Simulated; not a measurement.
Input and command of a calculation (plane waves; scalar-relativistic PAW potentials unless the input names others):

```yaml
crystal:
  lattice:
    - [2.9029786044, 0.0, 0.0]
    - [-1.4514893022, 2.514053218, 0.0]
    - [0.0, 0.0, 4.8309442458]
  atoms:
    - { symbol: B, position: [0.6666666667, 0.3333333333, 0.5011629001] }
    - { symbol: B, position: [0.3333333333, 0.6666666667, 0.0011629001] }
    - { symbol: P, position: [0.6666666667, 0.3333333333, 0.8738370999] }
    - { symbol: P, position: [0.3333333333, 0.6666666667, 0.3738370999] }
basis:
  ecutwfc: 420
  precision: f64
kpoints:
  mp_grid: { grid: [18, 18, 10] }
hamiltonian:
  xc: pbe
scf:
  occupations: { method: fermi_dirac, width: 0.3 }
  eigensolver: { kind: davidson }
output:
  forces: true
  eigenvalues: true
  stress: true
relax:
  adjacent_minimum: "off"
  f_tol: 0.008
  max_steps: 50
  cell: { stress_tol: 0.08, p_target: 90.0 }
```

```bash
dft run input.yaml --threads 1 --pin off --max-ram 2560MiB --backend cpu --events-out ev --progress --plain --runs-dir out
```

Abridged log:
```
Basis set: ecut = 420 eV, 701 PW (Γ), exchange–correlation on 40×40×72 points (8 copies of the dense FFT grid, shifted against one another)
Bands: 13, of which v1, the nominal top of the filled ones, is band 8 counted from 1 (7 counted from 0)
Symmetry: 12 space group operations
k-points: 222 of 3240 (time reversal used)
SCF iter   1: F=—  HF=-1822.520903 eV  |F-HF|=—  |Δ(HF+E_count)|=         —  Δρ=4.83e-3  dr2=6.31e-3  ethr=1.77e-3  ⟨swp⟩=9.0  Hψ=15772  notcnv=0
SCF iter   2: F=—  HF=-1822.519947 eV  |F-HF|=—  |Δ(HF+E_count)|=   9.57e-4  Δρ=2.79e-3  dr2=2.27e-3  ethr=3.95e-5  ⟨swp⟩=2.2  Hψ=4903  notcnv=0
SCF iter   3: F=—  HF=-1822.519434 eV  |F-HF|=—  |Δ(HF+E_count)|=   5.13e-4  Δρ=2.09e-4  dr2=1.07e-5  ethr=5.34e-8  ⟨swp⟩=3.9  Hψ=12481  notcnv=0
SCF iter   4: F=—  HF=-1822.519444 eV  |F-HF|=—  |Δ(HF+E_count)|=   9.61e-6  Δρ=5.30e-5  dr2=9.45e-7  ethr=5.34e-8  ⟨swp⟩=3.0  Hψ=6659  notcnv=0
SCF iter   5: F=-1822.519443 eV  HF=-1822.519443 eV  |F-HF|=9.62e-9  |Δ(HF+E_count)|=   2.72e-7  Δρ=9.85e-6  dr2=2.31e-8  ethr=5.91e-9  ⟨swp⟩=3.0  Hψ=5395  notcnv=0
SCF iter   6: F=-1822.519443 eV  HF=-1822.519443 eV  |F-HF|=2.00e-9  |Δ(HF+E_count)|=   1.85e-8  Δρ=2.80e-6  dr2=2.88e-9  ethr=1.45e-10  ⟨swp⟩=3.1  Hψ=6850  notcnv=0
SCF 1 converged in 6 iterations: F = -1822.519443 eV  dr2 = 2.88e-9
  Residual-converged pass: ⟨swp⟩=2.2  Hψ=4712  notcnv=0  max |occ|·‖R‖ = 6.7e-6 eV (tolerance 6.7e-6 eV) dr2=2.89e-9  dr2_onsite=1.32e-10  max |Δocc| = 2.5e-9
relax step   1: F+E_penalty+E_count = -1822.51944347 eV  Δ(F+E_penalty+E_count) = +0.000e0 eV  max|allowed force component| = 1.680e-1 eV/Å  Δτ_max = 0.0000 Å  P = +79.735 GPa  Ω = 35.257 Å³  (6 SCF iters, dr2 threshold 1.00e-7 eV, accepted)
Crystal: 4 atoms, lattice volume = 34.689 Å³
Initial density: handed on by an earlier stage of this run
Initial wavefunctions: those handed on with the density
SCF iter   1: F=—  HF=-1822.228652 eV  |F-HF|=—  |Δ(HF+E_count)|=         —  Δρ=3.84e-3  dr2=5.71e-3  ethr=2.82e-5  ⟨swp⟩=4.9  Hψ=15078  notcnv=0
SCF iter   2: F=—  HF=-1822.226668 eV  |F-HF|=—  |Δ(HF+E_count)|=   1.98e-3  Δρ=7.83e-4  dr2=1.89e-4  ethr=1.13e-6  ⟨swp⟩=2.8  Hψ=10933  notcnv=0
   ...
SCF iter   3: F=-1822.079809 eV  HF=-1822.079809 eV  |F-HF|=4.38e-9  |Δ(HF+E_count)|=   2.78e-8  Δρ=9.78e-6  dr2=9.73e-9  ethr=1.71e-9  ⟨swp⟩=2.8  Hψ=5240  notcnv=0
SCF 4 converged in 3 iterations: F = -1822.079809 eV  dr2 = 9.73e-9
  Residual-converged pass: ⟨swp⟩=3.3  Hψ=6464  notcnv=0  max |occ|·‖R‖ = 6.6e-6 eV (tolerance 6.6e-6 eV) dr2=9.35e-9  dr2_onsite=1.01e-9  max |Δocc| = 7.6e-11
relax step   4: F+E_penalty+E_count = -1822.07980859 eV  Δ(F+E_penalty+E_count) = -3.535e-3 eV  max|allowed force component| = 1.680e-2 eV/Å  Δτ_max = 0.0004 Å  P = +90.073 GPa  Ω = 34.421 Å³  energy of the carried Pulay correction = +9.384e-4 eV  (3 SCF iters, dr2 threshold 9.90e-8 eV, accepted)
Crystal: 4 atoms, lattice volume = 34.426 Å³
SCF iter   1: F=—  HF=-1822.082348 eV  |F-HF|=—  |Δ(HF+E_count)|=         —  Δρ=9.95e-5  dr2=2.58e-6  ethr=1.94e-8  ⟨swp⟩=7.0  Hψ=15901  notcnv=0
SCF iter   2: F=—  HF=-1822.082354 eV  |F-HF|=—  |Δ(HF+E_count)|=   5.59e-6  Δρ=3.55e-5  dr2=2.20e-7  ethr=1.35e-9  ⟨swp⟩=2.1  Hψ=9743  notcnv=0
SCF iter   3: F=-1822.082354 eV  HF=-1822.082354 eV  |F-HF|=2.55e-9  |Δ(HF+E_count)|=   2.31e-8  Δρ=7.99e-6  dr2=6.86e-9  ethr=1.35e-9  ⟨swp⟩=2.8  Hψ=5243  notcnv=0
SCF 5 converged in 3 iterations: F = -1822.082354 eV  dr2 = 6.86e-9
  Residual-converged pass: ⟨swp⟩=3.9  Hψ=6972  notcnv=0  max |occ|·‖R‖ = 3.2e-6 eV (tolerance 3.2e-6 eV) dr2=6.65e-9  dr2_onsite=8.80e-10  max |Δocc| = 2.6e-11
relax step   5: F+E_penalty+E_count = -1822.08235351 eV  Δ(F+E_penalty+E_count) = -2.545e-3 eV  max|allowed force component| = 1.475e-4 eV/Å  Δτ_max = 0.0004 Å  P = +90.001 GPa  Ω = 34.426 Å³  energy of the carried Pulay correction = +9.333e-4 eV  (3 SCF iters, dr2 threshold 2.25e-8 eV, accepted)
Initial wavefunctions: pseudopotential atomic-orbital guess (no wavefunctions were taken with the density)
SCF iter   1: F=—  HF=-1822.081523 eV  |F-HF|=—  |Δ(HF+E_count)|=         —  Δρ=5.79e-5  dr2=1.19e-7  ethr=1.22e-7  ⟨swp⟩=11.4  Hψ=28793  notcnv=1
SCF iter   2: F=—  HF=-1822.081530 eV  |F-HF|=—  |Δ(HF+E_count)|=   6.91e-6  Δρ=2.96e-5  dr2=3.06e-8  ethr=7.44e-10  ⟨swp⟩=3.0  Hψ=5733  notcnv=0
SCF iter   3: F=—  HF=-1822.081530 eV  |F-HF|=—  |Δ(HF+E_count)|=   1.82e-7  Δρ=1.91e-6  dr2=6.44e-10  ethr=4.05e-12  ⟨swp⟩=2.0  Hψ=11646  notcnv=0
SCF iter   4: F=-1822.081530 eV  HF=-1822.081530 eV  |F-HF|=4.55e-13  |Δ(HF+E_count)|=  3.01e-10  Δρ=2.37e-7  dr2=9.54e-12  ethr=4.02e-12  ⟨swp⟩=3.0  Hψ=6810  notcnv=0
SCF 6 converged in 4 iterations: F = -1822.081530 eV  dr2 = 9.54e-12
  Residual-converged pass: ⟨swp⟩=3.1  Hψ=6408  notcnv=0  max |occ|·‖R‖ = 2.1e-7 eV (tolerance 2.1e-7 eV) dr2=9.85e-12  dr2_onsite=7.12e-13  max |Δocc| = 1.3e-13
SCF converged after 4 iterations
Free energy (F): -1822.081530 eV
Harris-Foulkes:  -1822.081530 eV  (|F-HF|=4.55e-13)
Internal energy: -1822.033256 eV  (E = F + TS)
E sigma→0 (E₀):  -1822.057393 eV
Entropy (-TS):   -0.048274 eV (-12.069 meV/atom)
Fermi energy:    14.284085 eV
--- Forces (eV/Å), atoms counted from 1 ---
  atom   1  B      0.00000000     0.00000000     0.00011284
  atom   2  B      0.00000000     0.00000000     0.00011284
  atom   3  P      0.00000000     0.00000000    -0.00011250
  atom   4  P      0.00000000     0.00000000    -0.00011250
--- Stress (GPa, compression-positive) ---
       89.958826       0.000000       0.000000
        0.000000      89.958826       0.000000
        0.000000       0.000000      89.968217
  P = ⅓ Tr σ = 89.9620 GPa (899.620 kbar)
--- Relaxed structure (5 steps of the walk, 5 accepted, 1 SCFs on fresh bases) ---
  F+E_penalty+E_count = -1822.08153028 eV   max|allowed force component| = 1.127e-4 eV/Å   (the final SCF, on the basis selected at the relaxed cell)
  cell:  # Å, volume = 34.4256 Å³
    - [2.87457717, 0.0, 0.0]
    - [-1.43728858, 2.48945685, 0.0]
    - [0.0, 0.0, 4.81064559]
  atoms:
    - { symbol: B, position: [0.66666666, 0.33333333, 0.50233001] }
    - { symbol: B, position: [0.33333333, 0.66666666, 0.00233001] }
    - { symbol: P, position: [0.66666666, 0.33333333, 0.87266998] }
    - { symbol: P, position: [0.33333333, 0.66666666, 0.37266998] }
```

Apart from outputs and empty bands, the input differs from a reference run on usual settings in scf.occupations.method: "gaussian" → "fermi_dirac"; scf.occupations.width: 0.1 → 0.3; scf.eigensolver.kind: not typed → "davidson"; basis.precision: not typed → "f64". The reference, at the same start, ended its own course with pressure 89.96 GPa, largest force 0.000 eV/Å, no gap on the mesh. This run converged in 24 SCF iterations over all its steps (reference: 25) with an energy at zero smearing 4.85 meV/atom above the reference's, pressure 89.96 GPa, largest force 0.000 eV/Å, no gap on the mesh. Its smearing width is looser than usual, and the result moved.

It took 66 s on 1 thread of Intel(R) Xeon(R) Platinum 8488C (Sapphire Rapids), with other jobs on the host, peak memory 0.41 GiB.